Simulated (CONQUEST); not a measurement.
# Ga2Cu under changes of volume

One of the cells (15.588 Å³/atom); the others are scaled copies at fixed shape and fractional positions:

```xyz
3
Lattice="2.8300 0.0000 0.0000 0.0000 2.8300 0.0000 0.0000 0.0000 5.8390" Properties=species:S:1:pos:R:3 pbc="T T T"
Ga    1.4150    1.4150    1.7225
Ga    1.4150    1.4150    4.1165
Cu    0.0000    0.0000    0.0000
```

- Program: CONQUEST 1.3
- Functional: PBE
- Potentials or basis: PseudoDojo NC PBE, DZP, grid of 32 × 32 × 64 points
- k mesh: 9 × 9 × 5
- Occupations: fermi-dirac, width 0.05 eV
- Spin: no spin polarisation

```tsv
volume (Å³/atom)	energy over the lowest point (meV/atom)	pressure (GPa)	largest force (eV/Å)
14.653	38.75	9.3	0.771
14.964	22.90	7.0	0.748
15.276	11.82	4.7	0.744
15.588	?	?	?
15.900	0.62	1.0	0.738
16.212	0.00	-0.2	0.735
16.523	2.04	-1.9	0.733
```

Problem. What does the run at 15.588 Å³/atom give?

Solution. Energy over the lowest point 4.19 meV/atom; pressure 3.2 GPa; largest force 0.747 eV/Å.

Worked out: A Birch-Murnaghan fit of order 3 (a polynomial in V^(-2/3)) to the other rows has its minimum at 16.13 Å³/atom with B0 = V·E''(V) = 75 GPa and B' = 5.5 at fixed shape and positions, which overstates the stiffness. It gives 4.44 meV/atom at 15.588 Å³/atom, against the run's 4.19, and -dE/dV = 2.8 GPa, against 3.2.

Energies are extrapolated to zero smearing.

Caveats: the basis of atomic orbitals isn't converged, which shifts pressures, moduli and gaps.

Cost: 7 timed runs behind this (PBE equation of state) took 2.1 to 2.5 min of wall time each (median 2.3 min), on one thread of Intel Xeon at 2.8 GHz (Skylake/Cascade Lake). Launch command: `OMP_NUM_THREADS=1 Conquest`. The hosts were shared, so the times are rough.
